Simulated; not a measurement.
# Migration of B in PNO

Method: DFT PBE, scalar-relativistic, plane waves, PAW. Run with 420 eV cutoff, 2×2×2 k-mesh, shifted by half a step, Gaussian smearing of 0.02 eV, no spin polarisation.

In a supercell of 24 host sites with charge +1, interstitial B hops to an equivalent place, moving 2.37 Å between the relaxed ends. Climbing-image nudged elastic band at fixed cell with images 0 (start) to 6 (end), the path measured over all atoms, converged to 0.05 eV/Å; the order of the saddle wasn't checked, and the small cell leaves errors of about a tenth of an eV.

Start:

```
CELL_PARAMETERS angstrom
6.66656 0.00000 -0.00445
0.00000 -6.67565 0.00000
-0.50258 0.00000 -7.04706
ATOMIC_POSITIONS crystal
P 0.36091 0.85948 0.50445
P 0.86039 0.38595 0.48439
P 0.39809 0.29307 0.04422
P 0.89096 0.84759 0.97834
P 0.09519 0.14083 0.25698
P 0.60246 0.65295 0.23948
P 0.15201 0.59751 0.76791
P 0.65981 0.12811 0.71657
N 0.41084 0.70974 0.34038
N 0.89549 0.20551 0.34688
N 0.51479 0.13955 0.89562
N 0.96801 0.64900 0.89699
N 0.18316 0.30717 0.12895
N 0.66950 0.84173 0.08974
N 0.23830 0.79041 0.67175
N 0.69030 0.33682 0.62541
O 0.57580 0.45139 0.12586
O 0.05053 0.93594 0.13524
O 0.58020 0.95018 0.58226
O 0.06450 0.44744 0.59836
O 0.79976 0.59883 0.37516
O 0.25712 0.05961 0.41844
O 0.85875 0.02759 0.82423
O 0.32698 0.47006 0.86180
B 0.54023 0.02860 0.07078
```

Atom 25 jumps to (5.107, -6.485, -2.264) Å.

Question: Give the energy along the band and the structure at its top.

Answer:
```
image path (Å) E − E(0) (eV) B x (Å) B y (Å) B z (Å) force on B (eV/Å)
    0      0.00          0.000    3.566   -6.867   -0.501               0.01
    1      0.60          0.083    3.632   -6.960   -0.604               0.18
    2      1.20          0.778    3.706   -6.940   -0.879               1.61
    3      1.80          1.367    3.892   -6.841   -1.284               0.01
    4      2.66          1.095    4.425   -7.043   -1.771               1.10
    5      3.51          0.407    4.832   -6.673   -2.084               0.89
    6      4.37          0.000    5.107   -6.485   -2.264               0.01
```

Barrier 1.37 eV. Image 3:
```
CELL_PARAMETERS angstrom
6.66656 0.00000 -0.00445
0.00000 -6.67565 0.00000
-0.50258 0.00000 -7.04706
ATOMIC_POSITIONS crystal
P 0.36195 0.86292 0.50220
P 0.86249 0.36259 0.48849
P 0.39495 0.34882 0.00550
P 0.90298 0.86154 0.98650
P 0.12400 0.14989 0.25095
P 0.62231 0.64861 0.24940
P 0.13002 0.61405 0.75091
P 0.63294 0.13034 0.73950
N 0.42977 0.70956 0.34703
N 0.91868 0.20047 0.33909
N 0.47574 0.16260 0.89353
N 0.95922 0.66091 0.89227
N 0.21557 0.32136 0.13359
N 0.70595 0.84191 0.12218
N 0.19142 0.79558 0.62883
N 0.68204 0.31339 0.61273
O 0.58772 0.46549 0.11047
O 0.08476 0.94902 0.12063
O 0.56556 0.93096 0.62361
O 0.05937 0.42446 0.62033
O 0.81069 0.57864 0.38393
O 0.28028 0.07136 0.41576
O 0.84273 0.04571 0.84919
O 0.33048 0.52508 0.85667
B 0.59747 0.02474 0.18189
```

Cost: 1 run of about 38 core-minutes, on Intel Xeon Processor @ 2.50GHz (Skylake/Cascade Lake) (shared hosts).